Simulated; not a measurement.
**KI: single point with PBE**

Crystal: KI.

```
I K
1.0
     4.29120    0.00000    0.00000
     0.00000    4.29120    0.00000
     0.00000    0.00000    4.29120
I K
1 1
Direct
  0.50744 0.48678 0.49268
  0.00179 0.00692 0.00960
```

The cell comes from a database or a generator and needn't be the stable form of this composition.

The cell isn't the ideal one: atoms moved at random, drawn with an rms of 0.05 Å.

```json
{"Program": "unnamed code", "Task": "single point", "Functional": "PBE", "Potentials or basis": "built-in PAW", "Cutoff": "420 eV (not typed: the program's choice for these potentials)", "k mesh": "6 × 6 × 6", "Occupations": "fermi-dirac, width 0.05 eV", "Spin": "no spin polarisation"}
```

| Property | Result |
| --- | --- |
| Pressure | 0.5 GPa |
| Largest force | 0.067 eV/Å |
| Band gap on the k mesh | 3.34 eV, indirect (least direct gap 3.70 eV) |

Forces on the atoms (eV/Å):
```
I   -0.014  0.050  0.042
K    0.014 -0.050 -0.042
```

Levels at points of the mesh, in eV from the valence-band top:
```tsv
k point	band 11	band 12	band 13	band 14	band 15	band 16
(0.00, 0.00, 0.00)	-0.36	-0.36	-0.36	3.34	4.78	4.79
(0.00, 0.00, -0.50)	-2.28	-0.29	-0.28	5.49	6.16	7.05
(0.00, -0.50, 0.00)	-2.28	-0.29	-0.28	5.49	6.16	7.05
(0.00, -0.50, -0.50)	-1.71	-1.71	0.00	3.93	5.71	6.81
(-0.50, 0.00, 0.00)	-2.28	-0.28	-0.28	5.49	6.17	7.04
(-0.50, 0.00, -0.50)	-1.71	-1.71	0.00	3.93	5.72	6.81
(-0.50, -0.50, 0.00)	-1.71	-1.71	0.00	3.93	5.71	6.81
(-0.50, -0.50, -0.50)	-1.65	-1.65	-1.65	5.64	5.64	5.64
```

It took 7.8 s on 2 threads of Arm Neoverse V2, with other jobs on the host, peak memory 0.45 GiB.

Caveat: spin-orbit coupling is left out, which moves the levels of the heavy elements. A k mesh can miss the band edges.
